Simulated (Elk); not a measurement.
## AlAs under changes of volume

One of the cells (22.675 Å³/atom); the others are scaled copies at fixed shape and fractional positions:

```
As Al
1.0
     0.00000    2.83040    2.83040
     2.83040    0.00000    2.83040
     2.83040    2.83040    0.00000
As Al
1 1
Direct
  0.75000 0.75000 0.75000
  0.00000 0.00000 0.00000
```

```yaml
Program: Elk 11.2.3 (patched build)
Functional: LDA
Potentials_or_basis: APW+lo converged
rgkmax: 10
k_mesh: 8 × 8 × 8
Occupations: fermi-dirac, width 0.05 eV
Spin: no spin polarisation
```

```tsv
volume (Å³/atom)	energy over the lowest point (meV/atom)	gap on the mesh (eV)
21.314	11.00	1.24
21.768	?	?
22.221	0.00	1.32
22.675	1.39	1.35
23.128	6.75	1.38
23.582	15.69	1.41
24.035	27.82	1.40
```

What does the run at 21.768 Å³/atom give?

Energy over the lowest point 3.04 meV/atom; gap on the mesh 1.28 eV.

Worked out: A Birch-Murnaghan fit of order 3 (a polynomial in V^(-2/3)) to the other rows has its minimum at 22.30 Å³/atom with B0 = V·E''(V) = 75 GPa and B' = 4.3. It gives 3.03 meV/atom at 21.768 Å³/atom, against the run's 3.04. A parabola through the other rows of the gap, of slope 2.05 eV per unit of ln V there, gives 1.28 eV, against the run's 1.28.

Energies are extrapolated to zero smearing.

Caveats: some core charge leaks from the spheres.

A mesh can miss the band edges. Spin-orbit coupling on As is left out.

Run times: 7 timed runs behind this (LDA equation of state; inputs of 2 atoms) took 2.2 to 2.6 min of wall time each (median 2.4 min), on 4 threads of Intel Xeon at 2.5 GHz (Skylake/Cascade Lake). Launch command: `OMP_NUM_THREADS=4 elk`. The hosts were shared with other jobs, which can slow a run.
